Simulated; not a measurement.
**MoPt2: do energies and stresses tell the same story?**

All numbers below come from an electronic-structure code, DFT PBEsol, scalar-relativistic, plane waves, PAW.

Plane waves to 420 eV, a k mesh through Γ of 18×18×18 on the computed 3-atom cell and Gaussian smearing (0.10 eV); no spin polarisation.

Relaxed cell: Immm, a = 2.745 Å, b = 3.933 Å, c = 8.263 Å, α = 90.00°, β = 90.00°, γ = 90.00°, 3 atoms in the primitive cell. Whether it is the stable form of this composition wasn't checked.

Energies at zero smearing and pressures from the stress tensor, at volumes with shape and atoms relaxed:
| V (Å³/atom) | E − E(first) (meV/atom) | P (GPa) |
| --- | --- | --- |
| 13.529 | 0.00 | 36.30 |
| 13.975 | -80.46 | 21.99 |
| 14.421 | -124.44 | 10.01 |
| 14.867 | -137.89 | 0.00 |
| 15.313 | -125.83 | -8.37 |
| 15.759 | -92.47 | -15.34 |

Check P = −dE/dV between neighbouring volumes, and get the bulk modulus from the pressures alone.

With 1 eV/Å³ = 160.2 GPa:
```tsv
middle V (Å³/atom)	−ΔE/ΔV (GPa)	mean P (GPa)
13.752	28.905	29.143
14.198	15.798	16.001
14.644	4.832	5.004
15.090	-4.334	-4.188
15.536	-11.981	-11.858
```

The two differ by 0.24 GPa at most. The mean of two end pressures misses the average over a step by about ΔV² P″/12, up to 0.21 GPa here; with that taken off 0.03 GPa remains. The stress is the derivative of the free energy, not of the energy at zero smearing, and with free energies 0.01 GPa remains. Around V = 14.867 Å³/atom, the two neighbours give B = −V ΔP/ΔV = 14.867 × 18.38 / 0.892 = 306.4 GPa, against B0 = 304.6 GPa from the Birch–Murnaghan fit of the energies.

Spin–orbit coupling is left out, which can shift energies with elements as heavy as these.

Wall time of the runs with 3 atoms in the input, where recorded: PBEsol cell relaxation, 80 s on 2 threads of Intel Xeon 6975P-C (Granite Rapids); PBEsol single point, 2.9 min on one thread of Arm Neoverse V2; PBEsol fixed-volume relaxation (5 runs), 2.6 to 3.8 min each on one thread of Arm Neoverse V2. Each time covers all that its run computed. The hosts were shared, so the times are rough. The program was a development build.
